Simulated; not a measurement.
## Run, RbMnBr$_{3}$

The input, for the program (plane waves, PAW):

```yaml
crystal:
  lattice:
    - [3.736225, 6.47133, 0.0]
    - [-3.736225, 6.47133, 0.0]
    - [0.0, 0.0, 6.552163]
  atoms:
    - { symbol: Rb, position: [0.3333, 0.3334, 0.75] }
    - { symbol: Rb, position: [0.6666, 0.6667, 0.25] }
    - { symbol: Br, position: [0.16, 0.16, 0.25] }
    - { symbol: Br, position: [0.84, 0.32, 0.75] }
    - { symbol: Br, position: [0.68, 0.16, 0.25] }
    - { symbol: Br, position: [0.84, 0.84, 0.75] }
    - { symbol: Br, position: [0.16, 0.68, 0.25] }
    - { symbol: Br, position: [0.32, 0.84, 0.75] }
    - { symbol: Mn, position: [0.0, 0.0, 0.0] }
    - { symbol: Mn, position: [0.0, 0.0, 0.5] }
  symmetry: { tolerance: 0.0003 }
kpoints:
  mp_grid: { grid: [5, 5, 5], shift: [0, 0, 0] }
  band_path:
    path:
      - [0.0, 0.0, 0.0]
      - [0.49999999, -6.0e-08, 0.0]
      - [0.66666661, 0.33333324, 0.0]
      - [0.0, 0.0, 0.0]
      - [0.0, 0.0, 0.5]
      - [0.49999999, -6.0e-08, 0.5]
      - [0.66666661, 0.33333324, 0.5]
      - [0.0, 0.0, 0.5]
      - [0.49999999, -6.0e-08, 0.5]
      - [0.49999999, -6.0e-08, 0.0]
      - [0.66666661, 0.33333324, 0.5]
    npoints: 6
magnetization:
  spin_polarized: false
scf:
  occupations: { method: fermi_dirac }
  lower_state_search: "off"
  max_iter: 200
hamiltonian:
  pseudopotentials: { kind: paw }
  xc: pbe
basis:
  ecutwfc: 420
  fft_grid_basis: typed
output:
  forces: true
  stress: true
  eigenvalues: true
  bader: true
  populations: true
  elf: true
  write_potential: true
  volumetric_format: npy
  dos:
    e_range: [-12, 8]
    de: 0.05
    projected: { site_lists: { Br: [Br], Mn: [Mn], Rb: [Rb] } }
checkpoint:
  read: saved_state
```

The run starts from an earlier solution of this cell. 

Parts of the output:

```
SCF iter   1: F=—  Δρ=7.87e-4  dr2=2.99e-3
SCF iter   2: F=—  Δρ=9.22e-4  dr2=1.05e-3
SCF iter   3: F=—  Δρ=2.78e-4  dr2=1.61e-4
SCF iter   4: F=—  Δρ=1.46e-4  dr2=6.21e-5
SCF iter   5: F=—  Δρ=6.39e-5  dr2=1.30e-5
SCF iter   6: F=—  Δρ=1.15e-5  dr2=1.48e-7
SCF iter   7: F=-31038.9042 eV  Δρ=4.29e-6  dr2=5.25e-8
Free energy (F): -31038.9042 eV
Harris-Foulkes:  -31038.9042 eV  (|F-HF|=2.40e-8)
Internal energy: -31038.5153 eV  (E = F + TS)
E sigma→0 (E₀):  -31038.7098 eV
Entropy (-TS):   -0.3889 eV (-38.888 meV/atom)
Fermi energy:    5.0992 eV
--- Per-component energies (eV) ---
  E_band       = -1005.8831
  E_kinetic    = 1788.6695
  E_local      = -9802.4431  (includes V_loc(G=0)·N_el)
  E_nonlocal   = 1260.8041
  E_hartree    = 3839.2274
  E_xc         = -2068.6839
  E_vxc        = -1177.2279  (∫ρ·V_xc dr)
  E_paw        = -21323.4977  (= ΣΔE_a)
  E_vpaw       = -754.1637  (= ΣTr[D̂ρ^β])
  E_aug_tail   =  0.0000  (compensation charges beyond the density's cutoff)
  E_ewald      = -4732.5917
  E_smearing   = -0.3889  (= −TS)
--- Forces (eV/Å), atoms counted from 1 ---
  atom   1  Rb     0.0000     0.0000     0.0000
  atom   2  Rb     0.0000     0.0000     0.0000
  atom   3  Br     0.0000    -0.8831     0.0000
  atom   4  Br     0.7648    -0.4416     0.0000
  atom   5  Br     0.7648     0.4416     0.0000
  atom   6  Br     0.0000     0.8831     0.0000
  atom   7  Br    -0.7648     0.4416     0.0000
  atom   8  Br    -0.7648    -0.4416     0.0000
  atom   9  Mn     0.0000     0.0000     0.0000
  atom  10  Mn     0.0000     0.0000     0.0000
--- Stress (GPa, compression-positive) ---
       -2.7061       0.0000       0.0000
        0.0000      -2.7061       0.0000
        0.0000       0.0000      -5.0730
  P = ⅓ Tr σ = -3.4951 GPa (-34.951 kbar)
--- Löwdin populations: 10 sites ---
  site symbol       q [e]
     0     Rb      8.2811
     1     Rb      8.2811
     2     Br      7.3702
     3     Br      7.3702
     4     Br      7.3702
     5     Br      7.3702
     6     Br      7.3702
     7     Br      7.3702
     8     Mn     14.3974
     9     Mn     14.3974
  spilling = 0.0047 (of n_electrons = 90.0000)
--- Bader charges: 10 sites ---
  site symbol  charge [e]  shift [e]
     0     Rb      0.8754     0.0000
     1     Rb      0.8754     0.0000
     2     Br     -0.6047     0.0012
     3     Br     -0.6047     0.0012
     4     Br     -0.6047     0.0012
     5     Br     -0.6047     0.0012
     6     Br     -0.6047     0.0012
     7     Br     -0.6047     0.0012
     8     Mn      0.9386     0.0036
     9     Mn      0.9386     0.0036
```

Origin: a database entry at a rescaled volume. Caveats: no spin polarisation, so a magnetic state may lie lower.

The run behind this (10 atoms in its input) took 2.1 min of wall time on one thread (processor not recorded). The program was a development build.
